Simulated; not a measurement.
## YGa₂: energy less free atoms and pressure against volume per atom

Results calculated with an electronic-structure code, not measured. Periodic Kohn-Sham DFT of a crystal at fixed atoms; pressure and stress are positive in compression; the energy is the free energy less that of spherical unpolarised free atoms; site moments are those in the method's own spheres, positive along +z.

Cell of the first row (space group P6/mmm, No. 191):
```
YGa2
1.0
      4.1250     0.0000     0.0000
     -2.0625     3.5724     0.0000
      0.0000     0.0000     4.0281
Y Ga
1 2
Direct
  0.00000 0.00000 0.00000
  0.33333 0.66667 0.50000
  0.66667 0.33333 0.50000
```

Settings of every row: method all-electron LAPW; functional LDA; relativity scalar; k mesh 11x11x10; filling fermi-dirac; smearing width 0.03 eV; basis error target 1 meV/atom; nucleus gaussian.

Atom start moment: 0 on all atoms.

```csv
row,volume per atom (Å³),energy less free atoms (eV/atom),pressure (GPa)
1,19.786,-4.8512,-0.978
2,20.628,-4.8369,-4.34
3,21.049,-4.8236,-5.745
4,21.26,?,?
5,21.891,-4.787,-8.098
```

Question: what energy less free atoms and pressure should row 4 give?

Worked fit of energy less free atoms. Take u = (V_r/V)^(2/3) − 1 with V_r = 20.838 Å³ an atom, which is twice the finite (Eulerian) strain; such expansions in the strain, on which the Birch-Murnaghan equation of state is built, carry the rest volume and the bulk modulus. The shown rows have u = 0.03514, 0.00678, -0.00669, -0.03233. Least squares give energy less free atoms = −4.83072 − 0.9838 × u + 11.409 × u² eV/atom; a straight line predicts inner rows, each left out in turn, worse (root mean square 0.0085 against 6.5e-05 eV/atom). All shown rows lie on it to the printed digit. The withheld row has u = -0.01328, so the fit gives −4.83072 − 0.9838 × (-0.01328) + 11.409 × (-0.01328)² = -4.8156 eV/atom.

The calculation gave -4.8156 eV/atom. The fit meets it to the printed digit.

Worked fit of pressure. Take u = (V_r/V)^(2/3) − 1 with V_r = 20.838 Å³ an atom, which is twice the finite (Eulerian) strain; such expansions in the strain, on which the Birch-Murnaghan equation of state is built, carry the rest volume and the bulk modulus. The shown rows have u = 0.03514, 0.00678, -0.00669, -0.03233. Least squares give pressure = −5.0623 + 104.586 × u + 331 × u² GPa; a straight line predicts inner rows, each left out in turn, worse (root mean square 0.25 against 0.0043 GPa). The rows lie off it by 0.000, -0.002, 0.002, 0.000. The withheld row has u = -0.01328, so the fit gives −5.0623 + 104.586 × (-0.01328) + 331 × (-0.01328)² = -6.393 GPa.

The calculation gave -6.388 GPa. The fit lies 0.005 GPa (0.07 % of the column's range) below it; its largest miss of a shown row is 0.002 GPa.

Timing: 5 timed runs behind this (inputs of 3 atoms) took 80 s to 1.9 min of wall time each (median 86 s), on one thread of Arm Neoverse V2. Launch command: `dft run input.yaml --threads 1 --pin off --max-ram 4096MiB --backend cpu --events-out ev --progress --plain --runs-dir out`. The hosts were shared, and the program was a development build.
